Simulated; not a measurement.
A sound run on GdSi2 (P6/mmm), no U (DFT, LDA, PAW with the program's default frozen-core files, scalar-relativistic):

```yaml
crystal:
  lattice:
    - [4.0593057695, 0.0, 0.0]
    - [-2.0296528848, 3.5154619181, 0.0]
    - [0.0, 0.0, 4.07149625]
  atoms:
    - { symbol: Gd, position: [0.0, 0.0, 0.0], spin: 7.0 }
    - { symbol: Si, position: [0.6666666667, 0.3333333333, 0.5] }
    - { symbol: Si, position: [0.3333333333, 0.6666666667, 0.5] }
magnetization:
  spin_polarized: true
kpoints:
  mp_grid: { grid: [8, 8, 7] }
scf:
  occupations: { method: fermi_dirac, width: 0.05 }
hamiltonian:
  xc: lda
  pseudopotentials: { kind: paw }
output:
  forces: true
  stress: true
  eigenvalues: true
  hubbard: { sites: [{ species: Gd, l: f }] }
  populations: true
```

It converged in 10 iterations. Site moments (μB): Gd1 6.81, Si2 -0.05, Si3 -0.05. Cell moment 6.64 μB. Pressure -4.80 GPa.

A copy of this input with one fault was run (output keys and an iteration cap apart), and the program printed:

```
Error: YAML parse error: error: line 26 column 12: unknown unit factor `Ry/bohr`
  --> <input>:26:12
   |
24 |   populations: true
25 | basis:
26 |   ecutwfc: "40 Ry/bohr"
   |            ^ unknown unit factor `Ry/bohr`
```

What kind of fault is it?

It is a cutoff in the wrong unit:
```diff
+  max_iter: 100
+basis:
+  ecutwfc: "40 Ry/bohr"
```
